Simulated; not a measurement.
Na2Te (started from an entry of an open crystallographic database) was relaxed with 5 functionals, cell and atoms free, the symmetry of the start kept (meshes: PBE 6×6×6, r2SCAN 6×6×6, PBEsol 6×6×6, LDA 6×6×6, HSE06 4×4×4). The values are computed, spin-unpolarised, and not measurements.

The PBE result:
```yaml
crystal:
  lattice:
    - [0.00000, 3.66585, 3.66585]
    - [3.66585, 0.00000, 3.66585]
    - [3.66585, 3.66585, 0.00000]
  atoms:
    - { symbol: Na, position: [0.25000, 0.25000, 0.25000] }
    - { symbol: Na, position: [0.75000, 0.75000, 0.75000] }
    - { symbol: Te, position: [0.00000, 0.00000, 0.00000] }
```

It is cubic, Fm-3m (No. 225); conventional cell a = 7.332 Å, 32.84 Å³ an atom. Around Na lie 4 Te at 3.17 Å; around Te lie 8 Na at 3.17 Å.

**Question.** How does the cell change with LDA?

**Answer.** a = 7.112 Å; the volume differs by -8.7 % from PBE's. Around Na lie 4 Te at 3.08 Å; around Te lie 8 Na at 3.08 Å.

**Question.** How does the cell change with r2SCAN?

**Answer.** a = 7.278 Å; the volume differs by -2.2 % from PBE's. Around Na lie 4 Te at 3.15 Å; around Te lie 8 Na at 3.15 Å.

**Question.** Held at the r2SCAN cell, what mean stress do LDA and PBE find, and does its sign point to their own minimum?

**Answer.** Yes. LDA -1.37 GPa, and its relaxed volume is -6.7 % from r2SCAN's; PBE +0.44 GPa, and its relaxed volume is +2.2 % from r2SCAN's. Compression counts positive, so a positive stress asks for a larger cell.

Wall time of the runs with 3 atoms in the input: LDA single point, 1.5 s; PBE band structure, 2.3 s; PBE relaxation, 3.1 s; LDA relaxation, 4.4 s; PBEsol relaxation, 5.2 s; r2SCAN relaxation, 9.7 s; HSE06 relaxation, 57 s. They ran on 2 threads of Intel Xeon Platinum 8488C (Sapphire Rapids). Each time covers all that its run computed. The hosts were shared, and the program was a development build.
